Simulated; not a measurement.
Input for the program (plane-wave DFT, PAW):

```yaml
crystal:
  lattice:
    - [0.0, 2.6936308936, 2.6936308936]
    - [2.6936308936, 0.0, 2.6936308936]
    - [2.6936308936, 2.6936308936, 0.0]
  atoms:
    - { symbol: Hg, position: [0.0, 0.0, 0.0] }
    - { symbol: S, position: [0.5, 0.5, 0.5] }
basis:
  ecutwfc: 420
kpoints:
  mp_grid: { grid: [14, 14, 14] }
hamiltonian:
  xc: pbesol
scf:
  occupations: { method: gaussian, width: 0.1 }
output:
  forces: true
  stress: true
  eigenvalues: true
```

Run as
```bash
dft run input.yaml --threads 1 --pin off --max-ram 1331MiB --backend cpu --events-out ev --progress --plain --runs-dir out
```

The calculation used DFT PBEsol, scalar-relativistic, plane waves, PAW.

Part of what the program printed, abridged (iterations and final results):

```
SCF iter   1: F=—  HF=-14553.027739 eV  |F-HF|=—  |Δ(HF+E_count)|=         —  Δρ=5.50e-3  dr2=1.50e-2  ethr=1.77e-3  ⟨swp⟩=5.0  Hψ=8470  notcnv=0
SCF iter   2: F=—  HF=-14553.024772 eV  |F-HF|=—  |Δ(HF+E_count)|=   2.97e-3  Δρ=2.87e-3  dr2=4.32e-3  ethr=5.75e-5  ⟨swp⟩=1.1  Hψ=2606  notcnv=0
SCF iter   3: F=—  HF=-14553.023558 eV  |F-HF|=—  |Δ(HF+E_count)|=   1.21e-3  Δρ=4.78e-4  dr2=7.80e-5  ethr=1.66e-5  ⟨swp⟩=2.1  Hψ=2582  notcnv=0
SCF iter   4: F=—  HF=-14553.023584 eV  |F-HF|=—  |Δ(HF+E_count)|=   2.55e-5  Δρ=1.23e-4  dr2=8.35e-6  ethr=3.00e-7  ⟨swp⟩=1.4  Hψ=1962  notcnv=0
SCF iter   5: F=—  HF=-14553.023587 eV  |F-HF|=—  |Δ(HF+E_count)|=   3.64e-6  Δρ=3.84e-5  dr2=4.93e-7  ethr=3.21e-8  ⟨swp⟩=2.0  Hψ=2700  notcnv=0
SCF iter   6: F=-14553.023588 eV  HF=-14553.023588 eV  |F-HF|=4.55e-9  |Δ(HF+E_count)|=   2.21e-7  Δρ=7.08e-6  dr2=1.41e-8  ethr=3.85e-10  ⟨swp⟩=5.0  Hψ=7575  notcnv=0
SCF 1 converged in 6 iterations: F = -14553.023588 eV  dr2 = 1.41e-8
SCF converged after 6 iterations
Free energy (F): -14553.023588 eV
Harris-Foulkes:  -14553.023588 eV  (|F-HF|=4.55e-9)
Internal energy: -14553.019555 eV  (E = F + TS)
E sigma→0 (E₀):  -14553.021571 eV
Entropy (-TS):   -0.004033 eV (-2.016 meV/atom)
Fermi energy:    12.128571 eV
--- Per-component energies (eV) ---
  E_band       = -399.497809
  E_kinetic    = 710.126187
  E_local      = -2879.071472  (includes V_loc(G=0)·N_el)
  E_nonlocal   = 106.224878
  E_hartree    = 1229.937279
  E_xc         = -314.939146
  E_vxc        = -348.962455  (∫ρ·V_xc dr)
  E_paw        = -10384.588748  (= ΣΔE_a)
  E_vpaw       = -447.696648  (= ΣTr[D̂ρ^β])
  E_aug_tail   = 0.000895  (compensation charges beyond the density's cutoff)
  E_ewald      = -3021.100029
  E_core_change = 0.390601  (= ΣΔE_core)
  E_smearing   = -0.004033  (= −TS)
--- Forces (eV/Å), atoms counted from 1 ---
  atom   1  Hg     0.00000000     0.00000000     0.00000000
  atom   2  S      0.00000000     0.00000000     0.00000000
--- Stress (GPa, compression-positive) ---
        3.219986       0.000000       0.000000
        0.000000       3.219986       0.000000
        0.000000       0.000000       3.219986
  P = ⅓ Tr σ = 3.2200 GPa (32.200 kbar)
--- Band table (eV; the first three rows and the last of 104) ---
  k-point 0: bands = ["-102.3353", "-50.7482", "-50.7482", "-50.7482", "-1.8796", "5.5316", "5.5316", "5.5316", "5.5367", "5.5367", "10.5911", "10.5911", "10.5911", "11.5424", "21.6253", "21.6253", "21.6253"]
  k-point 1: bands = ["-102.3353", "-50.7483", "-50.7482", "-50.7482", "-1.8253", "5.4913", "5.4913", "5.5139", "5.5527", "5.5527", "9.8870", "10.6745", "10.6745", "12.2687", "20.8011", "21.4946", "21.4946"]
  k-point 2: bands = ["-102.3353", "-50.7488", "-50.7483", "-50.7483", "-1.6665", "5.3720", "5.3720", "5.4503", "5.6103", "5.6103", "8.9325", "10.9064", "10.9064", "13.2872", "19.6461", "20.8528", "20.8528"]
  k-point 103: bands = ["-102.3353", "-50.7505", "-50.7501", "-50.7495", "-0.5210", "5.0535", "5.3240", "5.4729", "6.1098", "6.6801", "8.1041", "8.1116", "8.5488", "14.3068", "18.7826", "19.1411", "19.7667"]
```

Self-consistency was reached.

Spin–orbit coupling is left out, which can shift energies with elements as heavy as these.

Run time: the PBEsol single point behind this (2 atoms in its input) took 6.5 s (wall time) on one thread (processor not recorded). The program was a development build.
